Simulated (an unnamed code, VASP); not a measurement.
## Two plane-wave programs on AgI

INCAR

```
ALGO = Normal ; EDIFF = 1E-7
ENCUT = 520 ; GGA = PE
ISIF = 2 ; ISMEAR = -1
LASPH = True ; LCHARG = False
LREAL = False ; LWAVE = False
NBANDS = 16 ; NELM = 100
PREC = Accurate ; SIGMA = 0.05
```

File KPOINTS:

```
k-points
0
Gamma
  8 8 8
```

Contents of POSCAR:

```
AgI
1.0
    0.0000000000      3.0215333523      3.0215333523
    3.0215333523      0.0000000000      3.0215333523
    3.0215333523      3.0215333523      0.0000000000
I Ag
1 1
Direct
    0.5000000000      0.5000000000      0.5000000000
    0.0000000000      0.0000000000      0.0000000000
```

File input.yaml:

```yaml
crystal:
  lattice:
    - [0.0, 3.0215333523, 3.0215333523]
    - [3.0215333523, 0.0, 3.0215333523]
    - [3.0215333523, 3.0215333523, 0.0]
  atoms:
    - { symbol: I, position: [0.5, 0.5, 0.5] }
    - { symbol: Ag, position: [0.0, 0.0, 0.0] }
hamiltonian:
  xc: pbe
  pseudopotentials: { kind: paw }
kpoints:
  mp_grid: { grid: [8, 8, 8] }
scf:
  occupations: { method: fermi_dirac, width: 0.05 }
output:
  forces: true
  stress: true
  eigenvalues: true
```

Change from the starting cell: volume scaled by 0.94.

Alike in both runs: task single point; functional PBE; k mesh 8 × 8 × 8; occupations fermi-dirac, width 0.05 eV; no spin polarisation.

|  | VASP | unnamed code |
| --- | --- | --- |
| version | VASP 6.6.1 | unnamed code |
| potentials or method | VASP PAW PBE potentials, release 64 (I, Ag) | unnamed-code PAW |
| plane-wave cutoff (eV) | 520 | 420 |
| valence electrons in the cell | 18 | 36 |

The unnamed code gave:

| Item | Value |
| --- | --- |
| gap on the k mesh at the Fermi level (eV) | 0.57 |
| least direct gap on the mesh (eV) | 2.49 |
| pressure (GPa) | 2.3 |

Task: Estimate VASP's values.

Result: gap on the k mesh at the Fermi level (eV): 0.57; least direct gap on the mesh (eV): 2.49; pressure (GPa): 2.2.

The two sets of potentials don't hold the same shells in valence.

Caveats: spin-orbit coupling is left out, which moves the levels of the heavy elements. A k mesh can miss the band edges.

Time and hardware:

- unnamed code: 1.7 s of wall time on 1 thread of an Intel Xeon at 2.3 GHz, started by `dft run input.yaml --threads 1 --pin off --max-ram 3584MiB --backend cpu --events-out ev --progress --plain --runs-dir out`.

Each run was timed once on a shared host, so it is rough. A time includes anything else that the run computed. The unnamed code was a development build. These times show the scale of the cost.
